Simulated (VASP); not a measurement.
Input of a VASP 6.6.1 run:

File INCAR:

```
ALGO     = Normal         # electronic algorithm
DIPOL    = 0.5 0.5 0.500
EDIFF    = 1E-7           # SCF threshold, eV
ENCUT    = 520            # plane-wave cutoff, eV
GGA      = PE             # functional
IDIPOL   = 3            
ISIF     = 2              # what is computed and relaxed
ISMEAR   = -1             # smearing method
LASPH    = T              # aspherical terms in the spheres
LCHARG   = F              # write CHGCAR
LDIPOL   = T            
LREAL    = F              # projectors in reciprocal space
LWAVE    = F              # write WAVECAR
NBANDS   = 64             # bands
NELM     = 80             # most SCF steps
PREC     = Accurate       # precision mode
SIGMA    = 0.05           # smearing width, eV
```

The input KPOINTS:

```
k-points
0
Gamma
  7 7 1
```

POSCAR

```
CdI2
1.0
    4.2439992147      0.0000000000      0.0000000000
   -2.1219996073      7.7816789962      0.0000000000
    0.0000000000      0.0000000000     25.2639646093
I Cd
8 4
Direct
    0.0224431514      0.0448863028      0.2968655204
    0.7544744888      0.5089489777      0.3184424679
    0.4109019715      0.8218039430      0.4250961910
    0.1429333089      0.2858666180      0.4466731385
    0.7993607917      0.5987215833      0.5533268615
    0.5313921290      0.0627842582      0.5749038090
    0.1878196118      0.3756392235      0.6815575321
    0.9198509491      0.8397018984      0.7031344796
    0.3884588201      0.7769176402      0.3076539941
    0.7769176402      0.5538352805      0.4358846647
    0.1653764603      0.3307529207      0.5641153353
    0.5538352804      0.1076705610      0.6923460059
```

Potentials or basis: VASP PAW PBE potentials, release 64 (I, Cd).

The run is started by

```sh
$ cat potpaw_PBE.64/I/POTCAR potpaw_PBE.64/Cd/POTCAR > POTCAR
$ mpirun -np 1 vasp_std > vasp.out
```

**Question.** What does it give for the largest force?

**Answer.** 0.643 eV/Å.

**Question.** What does it give for the band gap on the k mesh?

**Answer.** 1.98 eV, indirect (least direct gap 2.12 eV).

Forces on the atoms (eV/Å):
```
I    0.000 -0.534 -0.357
I    0.000 -0.051 -0.545
I    0.000  0.032  0.116
I    0.000 -0.102 -0.124
I    0.000  0.102  0.124
I    0.000 -0.032 -0.116
I    0.000  0.051  0.545
I    0.000  0.534  0.357
Cd   0.000  0.557  0.308
Cd   0.000  0.059  0.141
Cd   0.000 -0.059 -0.141
Cd   0.000 -0.557 -0.308
```

Caveat: spin-orbit coupling is left out, which moves the levels of the heavy elements.

Time and hardware: the PBE single point behind this (12 atoms in its input) took 12 min of wall time on one MPI rank of AMD EPYC 9R45 (Zen 5). The host was shared with other jobs.
